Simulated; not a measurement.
**SrH2O2 — 17O NMR of the central transition**

Cell: a computed structure from the Materials Project (it need not be an observed phase), taken as it stands.

```cif
data_SrH2O2
_symmetry_space_group_name_H-M 'Pnma'
_symmetry_Int_Tables_number 62
_cell_length_a 9.8384
_cell_length_b 3.9130
_cell_length_c 6.0106
_cell_angle_alpha 90.000
_cell_angle_beta 90.000
_cell_angle_gamma 90.000
loop_
_atom_site_label
_atom_site_type_symbol
_atom_site_symmetry_multiplicity
_atom_site_Wyckoff_symbol
_atom_site_fract_x
_atom_site_fract_y
_atom_site_fract_z
Sr Sr 4 c 0.3405 0.7500 0.6024
H5 H 4 c 0.0265 0.7500 0.3713
H9 H 4 c 0.4079 0.2500 0.1849
O13 O 4 c 0.6248 0.7500 0.1269
O17 O 4 c 0.3937 0.2500 0.3457
```

One atom of each set is listed.

All values are calculated (DFT, r2SCAN, plane waves and PAW, scalar-relativistic, 500 eV cutoff, Γ-centred 2×5×4 k-points, Fermi–Dirac smearing 0.02 eV), not measured.

17O has I = 5/2 and Q = -25.58 mb (Pyykkö 2018); at 11.7 T its Larmor frequency is ν₀ = 67.6 MHz. Only the quadrupole interaction is simulated: positions count from each site's isotropic chemical shift, and J coupling is left out, as are shift anisotropy and dipolar coupling, which fast spinning averages.

Q: Simulate the second-order pattern (fast magic-angle spinning, Gaussian broadening 0.4 kHz) of site O17 (1 H at 0.98 Å; also 4 Sr at 2.55–2.73 Å).

A: The calculation gives C_Q = -7.19 MHz and η = 0.02, so ν_Q = 1.08 MHz and the centre of gravity lies at -68.0 ppm (-4.59 kHz).

```
offset (kHz)  height
      -11.98       0
      -11.70       0
      -11.41       3
      -11.13       5
      -10.85       5
      -10.56       5
      -10.28       5
      -10.00       5
       -9.71       5
       -9.43       5
       -9.15       5
       -8.86       5
       -8.58       6
       -8.30       6
       -8.01       6
       -7.73       7
       -7.45      20
       -7.16      68
       -6.88      71
       -6.60      51
       -6.31      43
       -6.03      39
       -5.75      36
       -5.46      35
       -5.18      34
       -4.90      34
       -4.61      34
       -4.33      34
       -4.05      35
       -3.76      36
       -3.48      37
       -3.20      39
       -2.91      42
       -2.63      47
       -2.35      56
       -2.06      76
       -1.78     100
       -1.50      48
       -1.21       4
       -0.93       0
```

At O17 V_zz points along its bond to H (within 1°).

Timing: the run behind this (20 atoms in its input) took 23 s of wall time on one thread of AMD EPYC 9R45 (Zen 5). Launch command: `dft run input.yaml --threads 1 --pin off --max-ram 2560MiB --backend cpu --events-out ev --progress --plain --runs-dir out`. The host was shared, so the time is rough. The program was a development build.
